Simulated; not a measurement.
## What a change of settings does to a run on TlCl

The cell is COD entry 9008794, as deposited and not checked against the literature; nothing was relaxed. It is an old determination, and later ones may differ. The listed cell was then made from it by scaling, straining or moving an atom.

First run: DFT, PBE, PAW with the program's default frozen-core files, scalar-relativistic.

Command: `dft run input.yaml --threads 1 --pin off --max-ram 2048MiB --backend cpu --events-out ev --progress --plain --runs-dir out` The run took about 5.8 s on 1 thread of a shared machine.

```yaml
crystal:
  lattice:
    - [3.872924856, 0.0, 0.0]
    - [0.0, 3.872924856, 0.0]
    - [0.0, 0.0, 3.75732]
  atoms:
    - { symbol: Tl, position: [0.0, 0.0, 0.0] }
    - { symbol: Cl, position: [0.5, 0.5, 0.5] }
kpoints:
  mp_grid: { grid: [8, 8, 8] }
scf:
  occupations: { method: fermi_dirac, width: 0.02 }
hamiltonian:
  xc: pbe
  pseudopotentials: { kind: paw }
output:
  forces: true
  stress: true
  eigenvalues: true
  efg: { contact_densities: true }
```

Result: converged; pressure 1.28 GPa; gap on the k mesh 1.93 eV; 9 SCF iterations.

No spin–orbit coupling, which matters for the heavy atoms here.

The input is then changed:

```diff
@@ -8,7 +8,7 @@
     - { symbol: Cl, position: [0.5, 0.5, 0.5] }
 kpoints:
-  mp_grid: { grid: [8, 8, 8] }
+  mp_grid: { grid: [4, 4, 4] }
 scf:
-  occupations: { method: fermi_dirac, width: 0.02 }
+  occupations: { method: tetrahedron_uncorrected }
 hamiltonian:
   xc: pbe
```

Predict the outcome of the changed run.

It converged; pressure 1.37 GPa; gap on the k mesh 1.93 eV; 7 SCF iterations.

The results part of its log:

```
SCF 1 converged in 7 iterations: F = -12525.588496 eV  dr2 = 3.95e-9
  greatest PAW one-centre occupation: 0.967 electrons in one spin orbital (limit 2), on the Tl atom at site 0 (counted from 0), in its partial waves of l = 2
SCF converged after 7 iterations
Free energy (F): -12525.588496 eV
Harris-Foulkes:  -12525.588496 eV  (|F-HF|=3.06e-9)
Internal energy: -12525.588496 eV  (E = F + TS)
E sigma→0 (E₀):  -12525.588496 eV
Fermi energy:    5.232200 eV
--- Per-component energies (eV) ---
  E_band       = -38.648866
  E_kinetic    = 492.448880
  E_local      = -1191.620414  (includes V_loc(G=0)·N_el)
  E_nonlocal   = 346.417037
  E_hartree    = 422.136939
  E_xc         = -338.499435
  E_vxc        = -264.527842  (∫ρ·V_xc dr)
  E_paw        = -10820.941553  (= ΣΔE_a)
  E_vpaw       = -265.639737  (= ΣTr[D̂ρ^β])
  E_aug_tail   = 0.000125  (compensation charges beyond the density's cutoff)
  E_ewald      = -1435.530074
  E_smearing   = -0.000000  (= −TS)
  E_closure    = -0.000000  (closes the sum)
  Σ components = -12525.588496   (vs F -12525.588496, Δ=0.00e0)
--- Forces (eV/Å), atoms counted from 1 ---
  atom   1  Tl     0.00000000     0.00000000     0.00000000
  atom   2  Cl    -0.00000000    -0.00000000    -0.00000000
  max |Σ_I F_I| component: 7.59e-30 eV/Å
--- Stress (GPa, compression-positive) ---
        1.094011       0.000000       0.000000
        0.000000       1.094011      -0.000000
        0.000000      -0.000000       1.933276
  P = ⅓ Tr σ = 1.3738 GPa (13.738 kbar)
--- PAW observables at the nuclei: V_zz in 10²¹ V/m², potentials from the cell's mean, atoms counted from 1 ---
  atom   1  Tl V_zz =    +0.661930   η = 0.0000   by run symmetry: allowed
            electrostatic potential = -17130.005176 V   contact ρ = 15284062.912443 e/Å³
  atom   2  Cl V_zz =    -0.779405   η = 0.0000   by run symmetry: allowed
            electrostatic potential = -1778.188993 V   contact ρ = 24096.399760 e/Å³
--- Band table (eV; the first three rows and the last of 18) ---
  k-point 0: bands = ["-8.5598", "-4.7587", "-4.7173", "-4.4912", "-4.4910", "-4.4910", "0.6530", "3.6247", "3.6247", "3.8336", "12.8861", "12.9128", "12.9128", "13.1454", "13.2774"]
  k-point 1: bands = ["-8.4262", "-4.7088", "-4.6525", "-4.5394", "-4.5394", "-4.4866", "0.2645", "3.8505", "3.8505", "4.1972", "9.6840", "12.3231", "12.3231", "13.2761", "15.8907"]
  k-point 2: bands = ["-8.2827", "-4.7002", "-4.5867", "-4.5867", "-4.5541", "-4.4820", "-0.1188", "4.0959", "4.0959", "5.1857", "7.1602", "11.7065", "11.7065", "13.9049", "16.6867"]
  k-point 17: bands = ["-8.0047", "-4.6819", "-4.6819", "-4.6573", "-4.4252", "-4.4152", "3.0673", "3.1566", "3.2256", "3.2256", "7.6007", "7.8256", "7.8256", "17.8915", "17.8915"]
```
